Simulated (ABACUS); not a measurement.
The system is SnS.

```
Sn S
1.0
     0.00000    2.90000    2.90000
     2.90000    0.00000    2.90000
     2.90000    2.90000    0.00000
Sn S
1 1
Direct
  0.50000 0.50000 0.50000
  0.00000 0.00000 0.00000
```

Measurements of this composition are mostly on another form, of space group No. 62.

- Program: ABACUS 3.10.1
- Task: single point
- Functional: PBE
- Potentials or basis: PseudoDojo NC SR 0.4.1 PBE standard
- Cutoff: 993 eV
- Density cutoff: 3973 eV
- Basis: plane waves
- k mesh: 8 × 8 × 8
- Occupations: fermi-dirac, width 0.05 eV
- Spin: no spin polarisation

On this cell: pressure 1.3 GPa; largest force zero by symmetry; band gap on the k mesh 0.62 eV, direct.

The same run follows on a disturbed copy (atoms moved at random, drawn with an rms of 0.05 Å):

```xyz
2
Lattice="0.0000 2.9000 2.9000 2.9000 0.0000 2.9000 2.9000 2.9000 0.0000" Properties=species:S:1:pos:R:3 pbc="T T T"
Sn    2.9075    2.9199    2.9292
S     0.0324   -0.0128    0.0236
```

Task: What changes?

Result: The energy moves by +0.1 meV/atom; pressure 1.4 GPa; largest force 0.007 eV/Å; band gap on the k mesh 0.62 eV, direct.

Forces on the atoms (eV/Å):
```
Sn   0.004 -0.006 -0.001
S   -0.004  0.006  0.001
```

Caveats: spin-orbit coupling is left out, which moves the levels of the heavy elements.

A k mesh can miss the band edges.

Time and hardware: of two timed runs behind this (PBE single point; inputs of 2 atoms), the shorter took 5.5 s of wall time and the longer 45 s, on 4 MPI ranks of Intel Xeon 6975P-C (Granite Rapids). Launch command: `OMP_NUM_THREADS=1 mpirun -np 4 abacus > log`. The hosts were shared with other jobs, which can slow a run.
